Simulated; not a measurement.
BiBrO:

```xyz
6
Lattice="3.9160 0.0000 0.0000 0.0000 3.9160 0.0000 0.0000 0.0000 8.0770" Properties=species:S:1:pos:R:3 pbc="T T T"
Bi    1.9580    0.0000    6.8331
Bi    0.0000    1.9580    1.2439
Br    1.9580    0.0000    2.8027
Br    0.0000    1.9580    5.2743
O     1.9580    1.9580    0.0000
O     0.0000    0.0000    0.0000
```

```yaml
Program: an electronic-structure code
Task: relaxation of cell and atoms
Functional: RPBE
Dispersion: D3(BJ)
Potentials_or_basis: built-in PAW
Cutoff: "420 eV (not typed: the program's choice for these potentials)"
k_mesh: 7 × 7 × 4
Occupations: fermi-dirac, width 0.05 eV
Spin: no spin polarisation
```

At the start: volume 20.64 Å³/atom.

Task: Where does the relaxation end?

Result: It ends after 10 steps and the volume is 17.23 Å³/atom (-16.5 %); space group P4/nmm (No. 129, to 0.05 Å).

Step by step:
```tsv
step	energy change (eV)	largest force (eV/Å)	volume (Å³)
1	0.0000	0.6299	123.86
2	-0.3363	0.8951	106.91
3	-0.5797	0.2490	105.86
4	-0.6249	0.3133	103.16
5	-0.6321	0.0386	104.66
6	-0.6372	0.0781	103.48
7	-0.6374	0.0028	103.56
8	-0.6256	0.0058	103.56
9	-0.6260	0.0016	103.37
10	-0.6257	0.0016	103.37
```

Final structure:
```
CELL_PARAMETERS angstrom
3.82558 0.00000 0.00000
0.00000 3.82558 0.00000
0.00000 0.00000 7.06321
ATOMIC_POSITIONS crystal
Bi 0.50000 0.00000 0.82547
Bi 0.00000 0.50000 0.17453
Br 0.50000 0.00000 0.36288
Br 0.00000 0.50000 0.63712
O 0.50000 0.50000 0.00000
O 0.00000 0.00000 0.00000
```

Caveat: the volume moved by over 15 %; the plane-wave basis is chosen anew once the cell has moved, so the energies of steps on either side of that aren't comparable; the volume moved by -17 % from the deposited cell, more than functionals usually miss; the PAW data sets come from PBE, with cores solved anew for the run's functional, which leaves a small shift of forces and pressure.

Timing: the RPBE+D3(BJ) cell relaxation behind this (6 atoms in its input) took 26 s (wall time) on 2 threads of Intel Xeon 6975P-C (Granite Rapids), with a peak memory of 0.5 GiB. Command: `dft run input.yaml --threads 2 --pin off --max-ram 5632MiB --backend cpu --events-out ev --progress --plain --runs-dir out`. The host was shared, and the program was a development build.
